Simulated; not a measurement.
**SnPt under changes of volume**

One of the cells (19.814 Å³/atom); the others are scaled copies at fixed shape and fractional positions:

```
Pt Sn
1.0
     4.10140    0.00000    0.00000
    -2.05070    3.55192    0.00000
     0.00000    0.00000    5.44050
Pt Sn
2 2
Direct
  0.00000 0.00000 0.50000
  0.00000 0.00000 0.00000
  0.66667 0.33333 0.75000
  0.33333 0.66667 0.25000
```

```yaml
Program: an electronic-structure code
Functional: r2SCAN
Potentials_or_basis: all-electron LAPW, scalar-relativistic
Cutoff: 262 eV (chosen from the basis error)
Basis_error_allowed: 0.002 eV/atom
k_mesh: 8 × 8 × 5
Occupations: fermi-dirac, width 0.05 eV
Spin: no spin polarisation
```

| volume (Å³/atom) | energy over the lowest point (meV/atom) | pressure (GPa) |
| --- | --- | --- |
| 18.625 | 74.23 | 15.7 |
| 19.022 | 41.12 | 11.2 |
| 19.418 | 18.48 | 7.2 |
| 19.814 | 5.13 | 3.7 |
| 20.210 | 0.00 | 0.6 |
| 20.607 | ? | ? |
| 21.003 | 10.74 | -4.6 |

Problem. What does the run at 20.607 Å³/atom give?

Solution. Energy over the lowest point 2.16 meV/atom; pressure -2.2 GPa.

Worked out: A Birch-Murnaghan fit of order 3 (a polynomial in V^(-2/3)) to the other rows has its minimum at 20.28 Å³/atom with B0 = V·E''(V) = 147 GPa and B' = 5.1 at fixed shape and positions, which overstates the stiffness. It gives 2.13 meV/atom at 20.607 Å³/atom, against the run's 2.16, and -dE/dV = -2.2 GPa, against -2.2.

Energies are extrapolated to zero smearing.

Cost: 7 timed runs behind this (r2SCAN single point; inputs of 4 atoms) took 14 to 18 s of wall time each (median 15 s), on 2 threads of Intel Xeon 6975P-C (Granite Rapids). Launch command: `dft run input.yaml --threads 2 --pin off --max-ram 6144MiB --backend cpu --events-out ev --progress --plain --runs-dir out`. The hosts were shared with other jobs. The program was a development build.
